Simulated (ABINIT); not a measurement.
# TaRu (Cmmm) in ABINIT: notebook, part 2 of 2

ABINIT 10.8.3 (patched build). Earlier steps stand in the parts before.

## 3. Single point, PBE

The input, run.abi:

```
# Pseudopotentials
pp_dirpath "./"
pseudos "Ta.GGA_PBE-JTH.xml, Ru.GGA_PBE-JTH.xml"

# Structure
acell 5.4177070501 5.4177070501 7.8658394848
rprim
     0.5769668843    -0.8167675400     0.0000000000
     0.5769668843     0.8167675400     0.0000000000
     0.0000000000     0.0000000000     1.0000000000
ntypat 2
znucl 73 44
natom 2
typat 1 2
xred
     0.5000000000     0.5000000000     0.5000000000
     0.0000000000     0.0000000000     0.0000000000
chkprim 0
chksymtnons 0
tolsym 1.0e-6

# Plane-wave basis
ecut 517.016339 eV
pawecutdg 38.0
pawxcdev 0

# k points
kptopt 1
ngkpt 10 10 7
nshiftk 1
shiftk 0.0 0.0 0.0

# Exchange and correlation
ixc 11

# Bands and occupations
nband 19
occopt 3
tsmear 0.05 eV

# SCF cycle
nstep 100
tolvrs 1.0e-9

# Output
iomode 3
prtwf 0
prteig 0
prtebands 0
enunit 2
prtden 1
prtvha 1
prtvclmb 1
prtpot 1
```

Potentials or basis: JTH PAW PBE v2.0.

Started as:

```sh
$ abinit run.abi > log 2>&1
```

run.abo:

```text
.Version 10.8.3 of ABINIT
 Symmetries : space group Cm m m (# 65); Bravais oC (1-face-center ortho.)
================================================================================
 Values of the parameters that define the memory need of the present run
     intxc =       0    ionmov =       0      iscf =      17    lmnmax =      18
     lnmax =       6     mgfft =      32  mpssoang =       3    mqgrid =    3001
     natom =       2  nloc_mem =       2    nspden =       1   nspinor =       1
    nsppol =       1      nsym =       8    n1xccc =       1    ntypat =       2
    occopt =       3   xclevel =       2
       mpw =         877          nfft =       18432          nkpt =         124
 PAW method is used; the additional fine FFT grid is defined by:
   mgfftf=        45    nfftf =     46080
================================================================================
================================================================================

--------------------------------------------------------------------------------
------------- Echo of variables that govern the present computation ------------
--------------------------------------------------------------------------------
 -outvars: echo values of preprocessed input variables --------
            acell      5.4177070501E+00  5.4177070501E+00  7.8658394848E+00 Bohr
              amu      1.80947900E+02  1.01070000E+02
          chkprim           0
      chksymtnons           0
             ecut      1.90000000E+01 Hartree
           enunit           2
                       outvar_i_n : Printing only first  50 k-points.
              ixc          11
                       outvar_i_n : Printing only first  50 k-points.
         kptrlatt       10    0    0      0   10    0      0    0    7
          kptrlen      5.41770705E+01
            natom           2
            nband          19
            ngfft          24      24      32
          ngfftdg          32      32      45
             nkpt         124
            nstep         100
             nsym           8
           ntypat           2
                       prtocc : prtvol=0, do not print more k-points.
           occopt           3
        pawecutdg      3.80000000E+01 Hartree
         pawxcdev           0
        prtebands           0
           prteig           0
           prtpot           1
         prtvclmb           1
           prtvha           1
            prtwf           0
            rprim      5.7696688430E-01 -8.1676754000E-01  0.0000000000E+00
                       5.7696688430E-01  8.1676754000E-01  0.0000000000E+00
                       0.0000000000E+00  0.0000000000E+00  1.0000000000E+00
          spgroup          65
           tolsym      1.00000000E-06
           tolvrs      1.00000000E-09
           tsmear      1.83746611E-03 Hartree
            typat      1  2
           useylm           1
                       outvars : Printing only first  50 k-points.
           xangst      1.6541219989E+00 -1.0501625602E-16  2.0812114986E+00
                       0.0000000000E+00  0.0000000000E+00  0.0000000000E+00
            xcart      3.1258375567E+00 -1.9845196265E-16  3.9329197424E+00
                       0.0000000000E+00  0.0000000000E+00  0.0000000000E+00
             xred      5.0000000000E-01  5.0000000000E-01  5.0000000000E-01
                       0.0000000000E+00  0.0000000000E+00  0.0000000000E+00
            znucl       73.00000   44.00000

================================================================================

 chkinp: Checking input parameters for consistency.

================================================================================
== DATASET  1 ==================================================================

--- !DatasetInfo
iteration_state: {dtset: 1, }
dimensions: {natom: 2, nkpt: 124, mband: 19, nsppol: 1, nspinor: 1, nspden: 1, mpw: 877, }
[... 109 lines left out ...]
    1        2.41973         10.61833840
    2        2.21047         13.71693215

================================================================================

 ----iterations are completed or convergence reached----

 Mean square residual over all n,k,spin=   67.101E-08; max=  38.971E-05
 reduced coordinates (array xred) for    2 atoms
       0.500000000000      0.500000000000      0.500000000000
       0.000000000000      0.000000000000      0.000000000000
 rms dE/dt=  0.0000E+00; max dE/dt=  0.0000E+00; dE/dt below (all hartree)
    1       0.000000000000      0.000000000000      0.000000000000
    2       0.000000000000      0.000000000000      0.000000000000

 cartesian coordinates (angstrom) at end:
    1      1.65412199889270    -0.00000000000000     2.08121149857666
    2      0.00000000000000     0.00000000000000     0.00000000000000

 cartesian forces (hartree/bohr) at end:
    1     -0.00000000000000    -0.00000000000000    -0.00000000000000
    2     -0.00000000000000    -0.00000000000000    -0.00000000000000
 frms,max,avg= 0.0000000E+00 0.0000000E+00   0.000E+00  0.000E+00  0.000E+00 h/b

 cartesian forces (eV/Angstrom) at end:
    1     -0.00000000000000    -0.00000000000000    -0.00000000000000
    2     -0.00000000000000    -0.00000000000000    -0.00000000000000
 frms,max,avg= 0.0000000E+00 0.0000000E+00   0.000E+00  0.000E+00  0.000E+00 e/A
 length scales=  5.417707050100  5.417707050100  7.865839484800 bohr
              =  2.866927104316  2.866927104316  4.162422997153 angstroms
 Fermi (or HOMO) energy (hartree) =   0.25405   Average Vxc (hartree)=  -0.46846
 Eigenvalues (hartree) for nkpt= 124  k points:
 kpt#   1, nband= 19, wtk=  0.00143, kpt=  0.0000  0.0000  0.0000 (reduced coord)
  -2.41688   -2.24387   -1.31857   -1.31085   -1.30447   -1.01398   -0.99830   -0.99318
  -0.04745    0.05423    0.12069    0.15604    0.19510    0.24175    0.24310    0.29029
   0.34595    0.38437    0.39115
      occupation numbers for kpt#   1
   2.00000    2.00000    2.00000    2.00000    2.00000    2.00000    2.00000    2.00000
   2.00000    2.00000    2.00000    2.00000    2.00000    1.99753    1.99486    0.00000
   0.00000    0.00000    0.00000
 prteigrs : prtvol=0 or 1, do not print more k-points.

 Fermi (or HOMO) energy (eV) =   6.91315   Average Vxc (eV)= -12.74732
 Eigenvalues (   eV  ) for nkpt= 124  k points:
 kpt#   1, nband= 19, wtk=  0.00143, kpt=  0.0000  0.0000  0.0000 (reduced coord)
 -65.76671  -61.05889  -35.88021  -35.67007  -35.49651  -27.59186  -27.16508  -27.02568
  -1.29123    1.47579    3.28413    4.24609    5.30896    6.57834    6.61506    7.89927
   9.41383   10.45919   10.64369
 prteigrs : prtvol=0 or 1, do not print more k-points.

--- !EnergyTerms
iteration_state     : {dtset: 1, }
comment             : Components of total free energy in Hartree
kinetic             :  1.75082377241955E+01
hartree             :  2.40224488652784E+01
xc                  : -1.20472274084690E+01
Ewald energy        : -1.27702924751841E+02
psp_core            :  1.45358563656221E+01
local_psp           : -6.13278102455961E+01
PAW spherical_terms : -9.66113712895922E+00
internal            : -1.54672556579769E+02
'-kT*entropy'       : -7.29977725412647E-04
total_energy        : -1.54673286557494E+02
total_energy_eV     : -4.20887454245128E+03
...

--- !EnergyTermsDC
iteration_state     : {dtset: 1, }
comment             : '"Double-counting" decomposition of free energy'
band_energy         : -2.13569448831916E+01
Ewald energy        : -1.27702924751841E+02
psp_core            :  1.45358563656221E+01
xc_dc               : -2.69905279593809E+01
PAW spherical_terms :  6.84197801476667E+00
internal            : -1.54672563214024E+02
'-kT*entropy'       : -7.29977725412647E-04
total_energy_dc     : -1.54673293191750E+02
total_energy_dc_eV  : -4.20887472297857E+03
...

--- !EnergyTermsWithPAWCore
iteration_state     : {dtset: 1, }
comment             : 'Components of total free energy, including PAW core contributions'
Total energy        : -2.01360164247948E+04
Total energy DC     : -2.01360164314291E+04
Total energy (eV)   : -5.47928920390510E+05
Total energy DC (eV): -5.47928920571037E+05
...

 Cartesian components of stress tensor (hartree/bohr^3)
  sigma(1 1)= -1.28914549E-05  sigma(3 2)=  0.00000000E+00
  sigma(2 2)=  8.46695306E-05  sigma(3 1)=  0.00000000E+00
  sigma(3 3)= -2.02024932E-06  sigma(2 1)=  0.00000000E+00

-Cartesian components of stress tensor (GPa)         [Pressure= -6.8412E-01 GPa]
- sigma(1 1)= -3.79279698E-01  sigma(3 2)=  0.00000000E+00
- sigma(2 2)=  2.49106359E+00  sigma(3 1)=  0.00000000E+00
- sigma(3 3)= -5.94377871E-02  sigma(2 1)=  0.00000000E+00

== END DATASET(S) ==============================================================
================================================================================

 -outvars: echo values of variables after computation  --------
            acell      5.4177070501E+00  5.4177070501E+00  7.8658394848E+00 Bohr
           etotal     -1.5467329319E+02
            fcart     -0.0000000000E+00 -0.0000000000E+00 -0.0000000000E+00
                      -0.0000000000E+00 -0.0000000000E+00 -0.0000000000E+00
            rprim      5.7696688430E-01 -8.1676754000E-01  0.0000000000E+00
                       5.7696688430E-01  8.1676754000E-01  0.0000000000E+00
                       0.0000000000E+00  0.0000000000E+00  1.0000000000E+00
           strten     -1.2891454904E-05  8.4669530555E-05 -2.0202493224E-06
                       0.0000000000E+00  0.0000000000E+00  0.0000000000E+00
           xangst      1.6541219989E+00 -1.0501625602E-16  2.0812114986E+00
                       0.0000000000E+00  0.0000000000E+00  0.0000000000E+00
             xred      5.0000000000E-01  5.0000000000E-01  5.0000000000E-01
                       0.0000000000E+00  0.0000000000E+00  0.0000000000E+00
 Calculation completed.
```

What came out:

* Free energy: -4208.8747 eV
* Pressure: -0.7 GPa
* Band gap on the k mesh: none (metal or under the smearing width)
* Valence electrons inside the program's atomic spheres: Ta 10.62; Ru 13.72

Stress tensor (GPa, compression positive):
```
 0.38  0.00  0.00
 0.00 -2.49  0.00
 0.00  0.00  0.06
```

## 4. Single point, PBE (atoms moved at random, drawn with an rms of 0.05 Å)

Changes to run.abi since step 3:

```diff
@@ -5,3 +5,3 @@
 # Structure
-acell 5.4177070501 5.4177070501 7.8658394848
+acell 2.8669271063 2.8669271063 4.162423 Angstrom
 rprim
@@ -15,4 +15,4 @@
 xred
-     0.5000000000     0.5000000000     0.5000000000
-     0.0000000000     0.0000000000     0.0000000000
+     0.5082850000     0.5093980000     0.4959540000
+     0.0104280000    -0.0221210000    -0.0138380000
 chkprim 0
@@ -22,3 +22,3 @@
 # Plane-wave basis
-ecut 517.016339 eV
+ecut 19.0
 pawecutdg 38.0
@@ -47,8 +47,5 @@
 prtwf 0
+prtden 0
 prteig 0
 prtebands 0
-enunit 2
-prtden 1
-prtvha 1
-prtvclmb 1
-prtpot 1
+enunit 1
```

Potentials or basis: JTH PAW PBE v2.0.

Started as:

```sh
$ abinit run.abi > log 2>&1
```

run.abo:

```text
.Version 10.8.3 of ABINIT
 Symmetries : space group P1 (#  1); Bravais aP (primitive triclinic)
================================================================================
 Values of the parameters that define the memory need of the present run
     intxc =       0    ionmov =       0      iscf =      17    lmnmax =      18
     lnmax =       6     mgfft =      32  mpssoang =       3    mqgrid =    3001
     natom =       2  nloc_mem =       2    nspden =       1   nspinor =       1
    nsppol =       1      nsym =       1    n1xccc =       1    ntypat =       2
    occopt =       3   xclevel =       2
       mpw =         877          nfft =       18432          nkpt =         352
 PAW method is used; the additional fine FFT grid is defined by:
   mgfftf=        45    nfftf =     46080
================================================================================
================================================================================

--------------------------------------------------------------------------------
[... 252 lines left out ...]
- sigma(2 2)=  2.14675094E+00  sigma(3 1)= -2.41152069E-01
- sigma(3 3)= -6.77297827E-01  sigma(2 1)=  9.93219954E-02

== END DATASET(S) ==============================================================
================================================================================

 -outvars: echo values of variables after computation  --------
            acell      5.4177070538E+00  5.4177070538E+00  7.8658394902E+00 Bohr
           etotal     -1.5467237833E+02
            fcart     -4.2767902077E-03 -5.5506715210E-03 -7.8785581202E-03
                       4.2767902077E-03  5.5506715210E-03  7.8785581202E-03
            rprim      5.7696688430E-01 -8.1676754000E-01  0.0000000000E+00
                       5.7696688430E-01  8.1676754000E-01  0.0000000000E+00
                       0.0000000000E+00  0.0000000000E+00  1.0000000000E+00
           strten     -2.2192718968E-05  7.2966581387E-05 -2.3020885241E-05
                      -7.3506002646E-06 -8.1965922379E-06  3.3758860074E-06
           xangst      1.6833718394E+00  2.6062152690E-03  2.0643703365E+00
                      -1.9341648546E-02 -7.6217161536E-02 -5.7599609474E-02
             xred      5.0828500000E-01  5.0939800000E-01  4.9595400000E-01
                       1.0428000000E-02 -2.2121000000E-02 -1.3838000000E-02
 Calculation completed.
```

What came out:

* Free energy: -4208.8498 eV
* Pressure: -0.3 GPa
* Largest force: 0.542 eV/Å
* Band gap on the k mesh: none (metal or under the smearing width)
* Valence electrons inside the program's atomic spheres: Ta 10.63; Ru 13.71

Forces on the atoms (eV/Å):
```
Ta  -0.220 -0.285 -0.405
Ru   0.220  0.285  0.405
```

Stress tensor (GPa, compression positive):
```
 0.65 -0.10  0.24
-0.10 -2.15  0.22
 0.24  0.22  0.68
```

The run has no spin-orbit coupling, so splittings on Ta are missing.

## 5. Overview

| level | potentials or basis | cell | cutoff (eV) | fine-grid cutoff | gap on the mesh (eV) | pressure (GPa) |
| --- | --- | --- | --- | --- | --- | --- |
| PBEsol | PseudoDojo NC SR PBEsol v0.4.1 standard | as given | 1143 | - | none | -8.6 |
| PBE | JTH PAW PBE v2.0 | as given | 517 | 1034.03 eV | none | -0.7 |
| PBE | JTH PAW PBE v2.0 | atoms moved at random, drawn with an rms of 0.05 Å | 517 | 1034.03 eV | none | -0.3 |

Alike in all rows: task single point; no spin polarisation; k mesh 10 × 10 × 7; smearing fermi-dirac 0.05 eV.

Absolute energies hang on the potentials; compare differences alone.
